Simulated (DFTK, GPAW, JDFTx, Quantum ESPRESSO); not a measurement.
**One calculation of MnI2, 4 ways**

```xyz
3
Lattice="4.1600 0.0000 0.0000 -2.0800 3.6027 0.0000 0.0000 0.0000 6.8200" Properties=species:S:1:pos:R:3 pbc="T T T"
I     2.0800    1.2009    5.1150
I     0.0000    2.4018    1.7050
Mn    0.0000    0.0000    0.0000
```

Alike in all runs: task single point; functional PBEsol; k mesh 7 × 7 × 4; occupations fermi-dirac, width 0.05 eV; collinear spin, ferromagnetic start; no spin-orbit coupling. Pressure is positive in compression and, in plane waves, holds the error of the finite cutoff.

```csv
program and potentials,plane-wave cutoff (eV),notes,pressure (GPa),net moment per atom (μB),largest force (eV/Å)
"DFTK, PseudoDojo SR PBEsol 0.4.1 standard (PBEsol)",1306,-,-2.38,1.67,0.510
"GPAW, PAW data sets generated for this functional",600,-,-2.37,1.67,0.514
"Quantum ESPRESSO, GBRV 1.5 PBEsol",612,-,-2.51,1.67,0.528
"JDFTx, PseudoDojo-SR-PBEsol-0.4.1-standard with smoothed tails",1306,-,-2.38,1.67,0.511
```

Force on atom 1 (I), eV/Å:

```tsv
program and potentials	x	y	z
DFTK, PseudoDojo SR PBEsol 0.4.1 standard (PBEsol)	0.000	0.000	0.510
GPAW, PAW data sets generated for this functional	0.000	0.000	0.514
Quantum ESPRESSO, GBRV 1.5 PBEsol	0.000	0.000	0.528
JDFTx, PseudoDojo-SR-PBEsol-0.4.1-standard with smoothed tails	0.000	0.000	0.511
```

The pressure spans -2.51 (Quantum ESPRESSO, GBRV 1.5 PBEsol) to -2.37 GPa (GPAW, PAW data sets generated for this functional). All agree on the net moment per atom. The state is the one that the start led to, which needn't be the lowest. The atoms of the given cell lie far from their minimum at this level.

Differences between rows come from potentials, basis sets and numerical settings, since the functional is the same but for its coding. Runs on potential files found faulty are left out.

Wall-clock times with 3 atoms in the input: PBEsol single point in Quantum ESPRESSO, 61 s on 2 MPI ranks. The times give a sense of scale. The hosts were shared, so the times are rough. The version of Quantum ESPRESSO was 7.5.
